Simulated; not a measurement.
# MgTe: the gap under strain

MgTe, P6_3/mmc, a = 4.234 Å, c = 6.878 Å. This isn't the usual stable structure of the compound. The program: PBE, PAW, 420 eV, Γ-centred 6×6×4 mesh on 4 atoms, Gaussian smearing 0.02 eV; no spin polarisation. Series: uniaxial strain along a, with b, c and atoms relaxed; x is the strain in per cent. The gap is sought over the whole zone.

| x (%) | gap y (eV) |
| --- | --- |
| -3.0 | ? |
| -2.0 | 0.851 |
| -1.0 | 0.859 |
| 0.0 | 0.835 |
| 1.0 | 0.813 |
| 2.0 | 0.797 |
| 3.0 | 0.785 |

Problem. Fit y = E0 + c1 x + c2 x² to the other rows, give the deformation potential for this strain, and predict the missing gap.

Solution. Least squares on the rows shown. y = 0.8343 − 0.01416 x − 0.001214 x². The deformation potential is 100 c1 = -1.42 eV per unit strain. The two rows next to zero alone give -2.27 eV per unit strain, the better figure for small strains. With a term in x³ added, the coefficient of x becomes -0.02180, 54 % more, which shows how far this figure hangs on the form. At x = -3.0 the fit asked for gives 0.866 eV. The run gave 0.785 eV, so the fit is 0.081 eV too high, 110 % of the span of the series, against an rms of 0.006 eV on the fitted rows. The row lies outside the fitted range. With a term in x³ added, a fit to the same known rows predicts 0.821 eV, which recovers part of the miss; the known rows don't hold the rest. The records add, with no proof that it causes the miss: this run shares the points of its band edges only with the row at -2.0 %; in the others an edge lies at another point of the zone, so the fit mostly follows another valley.

Spin-orbit coupling is left out, which matters for the bands of heavy elements. Semilocal functionals give gaps under the measured ones; changes of the gap mostly carry over better.

Run times: 14 of the runs behind this (inputs of 4 atoms) took 2.1 to 25 s of wall time each (median 21 s), on one thread of Intel Xeon 6975P-C (Granite Rapids). Of these: PBE single point, 2.1 s; PBE cell relaxation (6 runs), 20 to 23 s each. Launch command: `dft run input.yaml --threads 1 --pin off --max-ram 2560MiB --backend cpu --events-out ev --progress --plain --runs-dir out`. This isn't a like-for-like benchmark. The hosts were shared with other jobs. The program was a development build.
